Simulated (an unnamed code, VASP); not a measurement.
Nb3Si: VASP beside the unnamed code

Contents of INCAR:

```
PREC = Accurate
ENCUT = 520
EDIFF = 1E-6
ISMEAR = -1
SIGMA = 0.15
LREAL = False
LASPH = True
NELM = 100
ALGO = Normal
ISIF = 2
LWAVE = False
LCHARG = False
GGA = PE
NBANDS = 30
```

Contents of KPOINTS:

```
regular mesh
0
Gamma
  6 6 6
```

Contents of POSCAR:

```
Nb3Si
1.0
    4.2200000000      0.0000000000      0.0000000000
    0.0000000000      4.2200000000      0.0000000000
    0.0000000000      0.0000000000      4.2200000000
Nb Si
3 1
Direct
    0.0000000000      0.5000000000      0.5000000000
    0.5000000000      0.0000000000      0.5000000000
    0.5000000000      0.5000000000      0.0000000000
    0.0000000000      0.0000000000      0.0000000000
```

Input for the unnamed code:

```yaml
crystal:
  lattice:
    - [4.22, 0.0, 0.0]
    - [0.0, 4.22, 0.0]
    - [0.0, 0.0, 4.22]
  atoms:
    - { symbol: Nb, position: [0.0, 0.5, 0.5] }
    - { symbol: Nb, position: [0.5, 0.0, 0.5] }
    - { symbol: Nb, position: [0.5, 0.5, 0.0] }
    - { symbol: Si, position: [0.0, 0.0, 0.0] }
basis:
  ecutwfc: 450.0
kpoints:
  mp_grid:
    grid: [6, 6, 6]
hamiltonian:
  xc: pbe
scf:
  occupations:
    method: fermi_dirac
    width: 0.15
output:
  forces: true
  stress: true
```

Alike in both runs: task single point; functional PBE; k mesh 6 × 6 × 6; occupations fermi-dirac, width 0.15 eV; no spin polarisation.

|  | VASP | unnamed code |
| --- | --- | --- |
| version | VASP 6.6.1 | unnamed code |
| potentials or method | VASP PAW PBE potentials, release 64 (Nb_sv, Si) | plane waves, PAW |
| plane-wave cutoff (eV) | 520 | 450 |
| valence electrons in the cell | 43 | 43 |

The unnamed code gave:

* pressure (GPa): -15.2

Question: Which values does VASP return?

Answer: Pressure (GPa): -15.4.

Caveats: so large a pressure means that the cell lies far from this level's equilibrium, or that cutoff or potentials fall short (VASP).
